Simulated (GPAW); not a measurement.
The system is BiO.

```
CELL_PARAMETERS angstrom
1.99990 1.15464 3.12233
-1.99990 1.15464 3.12233
0.00000 -2.30928 3.12233
ATOMIC_POSITIONS crystal
Bi 0.00727 0.00727 0.00727
O 0.26773 0.26773 0.26773
```

The cell comes from a database or a generator and needn't be the stable form of this composition.

| Item | Value |
| --- | --- |
| Program | GPAW 26.7.0 |
| Task | single point |
| Functional | PBEsol |
| Potentials or basis | PAW data sets generated in the run's folder for this functional |
| Cutoff | 800 eV |
| Basis | pw |
| k mesh | 8 × 8 × 8 |
| Occupations | fermi-dirac, width 0.05 eV |
| Spin | no spin polarisation |

On this cell: pressure -3.2 GPa; largest force 0.033 eV/Å; band gap on the k mesh none (metal or under the smearing width).

The same run follows on a disturbed copy (atoms moved at random, drawn with an rms of 0.05 Å):

```
Bi O
1.0
     1.99990    1.15464    3.12233
    -1.99990    1.15464    3.12233
     0.00000   -2.30928    3.12233
Bi O
1 1
Direct
  0.01275 0.01341 0.99617
  0.26991 0.27340 0.26041
```

Question: What does the disturbed cell give?

Answer: The energy (extrapolated to zero smearing) moves by +0.1 meV/atom; pressure -3.1 GPa; largest force 0.036 eV/Å; band gap on the k mesh none (metal or under the smearing width).

Forces on the atoms (eV/Å):
```
Bi  -0.005 -0.013  0.034
O    0.005  0.013 -0.034
```

Stress tensor (GPa, compression positive):
```
-3.26 -0.02 -0.04
-0.02 -3.13 -0.09
-0.04 -0.09 -3.05
```

Caveats: spin-orbit coupling is left out, which moves the levels of the heavy elements; an odd number of electrons without spin polarisation forces a metal; a magnetic or distorted state may lie lower.

Cost: of two timed runs behind this (PBEsol single point; inputs of 2 atoms), the shorter took 50 s of wall time and the longer 3.1 min, on one thread of Arm Neoverse V2. The hosts were shared with other jobs.
